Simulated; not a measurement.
## Stationary points along a deformation path in BaSrO$_{2}$

The calculation used an electronic-structure code, DFT PBE, scalar-relativistic, plane waves, PAW. The runs took a 420 eV cutoff, a Γ-centred 9×9×9 mesh and Gaussian smearing (0.05 eV). No spin polarisation. Energies are free energies at this smearing, counted from the undisturbed cell; pressure is positive in compression.

The undisturbed cell (as given, not relaxed at this level; it stands at -1.0 GPa, and it needn't be the usual structure):

```
Ba Sr O
1.0
     1.91058    1.10307    6.25699
    -1.91058    1.10307    6.25699
     0.00000   -2.20615    6.25699
Ba Sr O
1 1 2
Direct
  0.00000 0.00000 0.00000
  0.50000 0.50000 0.50000
  0.75550 0.75550 0.75550
  0.24450 0.24450 0.24450
```

At fixed volume and fractional coordinates, lengths along (0.000, 0.000, 1.000) are scaled against those across it; ρ is that ratio over its starting value. V = 19.780 Å³/atom. Δσ is the stress along the axis less the mean stress across it (compression positive).

| ρ | ΔE (meV/atom) | Δσ (GPa) | space group |
| --- | --- | --- | --- |
| 0.800 | 132.6 | 11.68 | R-3m |
| 0.850 | 77.9 | 10.07 | R-3m |
| 0.920 | 23.5 | 6.31 | R-3m |
| 0.960 | 6.2 | 3.46 | R-3m |
| 1.000 | 0.0 | 0.16 | R-3m |
| 1.050 | 8.5 | -4.55 | R-3m |
| 1.100 | 35.8 | -9.84 | R-3m |
| 1.200 | 147.9 | -21.95 | R-3m |
| 1.300 | 336.2 | -35.57 | R-3m |

How does the stress give the slope of the energy, and where is the energy stationary?

Along the path d ln(length) is 2/3 d ln ρ on the axis and −1/3 d ln ρ across it, so dE/d ln ρ = −(2/3) V Δσ: the energy falls with ρ where Δσ is positive. Δσ vanishes or changes sign between ρ = 1.000 and 1.050, a minimum (near 1.00 by linear interpolation). Pairs of stationary points between two samples would go unseen, and could change a minimum read from distant neighbours into a maximum.

Integrate that slope from ρ = 1 to 1.200 by the trapezoid rule.

With V/N in Å³ and 1 eV/Å³ = 160.2 GPa the slopes at ρ = 1.000, 1.050, 1.100, 1.200 are -13, 374, 810, 1807 meV/atom per unit of ln ρ. The steps add 8.8 + 27.5 + 113.8 = 150.2 meV/atom, against 147.9 from the energies; the trapezoid rule misses the curvature of the slope within each step.

Forces appear on the atoms along this scan, and letting them relax would lower the energy and soften the response.

Timing: 9 of the runs behind this (PBE single point; inputs of 4 atoms) needed 3.6 to 4.3 s of wall time each (median 3.9 s), on one thread (processor not recorded). Launch command: `dft run input.yaml --threads 1 --pin off --max-ram 1228MiB --backend cpu --events-out ev --progress --plain --runs-dir out`. The program was a development build.
